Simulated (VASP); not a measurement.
A run of VASP 6.6.1:

The input INCAR:

```
PREC = Accurate
ENCUT = 520
EDIFF = 1E-6
ISMEAR = -1
SIGMA = 0.05
LREAL = False
LASPH = True
NELM = 80
ALGO = Fast
ISIF = 2
LWAVE = False
LCHARG = True
LMAXMIX = 4
LDAU = True
LDAUTYPE = 2
LDAUL = -1 2 -1
LDAUU = 0 3 0
LDAUJ = 0 0 0
LDAUPRINT = 1
GGA = PE
LELF = True
LVHAR = True
NBANDS = 41
```

The input KPOINTS:

```
regular mesh
0
Gamma
  5 5 5
```

Contents of POSCAR:

```
Cu3SbS4
1.0
   -2.6955500000      2.6955500000      5.3816500000
    2.6955500000     -2.6955500000      5.3816500000
    2.6955500000      2.6955500000     -5.3816500000
Sb Cu S
1 3 4
Direct
    0.0000000000      0.0000000000      0.0000000000
    0.5000000000      0.5000000000      0.0000000000
    0.7500000000      0.2500000000      0.5000000000
    0.2500000000      0.7500000000      0.5000000000
    0.8746900000      0.3831500000      0.0000000000
    0.1253100000      0.1253100000      0.5084600000
    0.3831500000      0.8746900000      0.0000000000
    0.6168500000      0.6168500000      0.4915400000
```

Potentials or basis: VASP PAW PBE potentials, release 64 (Sb, Cu, S).

Run with:

```console
$ cat potpaw_PBE.64/Sb/POTCAR potpaw_PBE.64/Cu/POTCAR potpaw_PBE.64/S/POTCAR > POTCAR
$ mpirun -np 1 vasp_std > vasp.out
```

Hardware: 1 thread of Intel(R) Xeon(R) 6975P-C (Granite Rapids), on a shared host.

Estimate the wall time of this run.

Wall time 3.1 min on 1 thread of Intel(R) Xeon(R) 6975P-C (Granite Rapids), on a shared host, peak memory 0.4 GiB. Counts: scf iterations 18, k points 18.
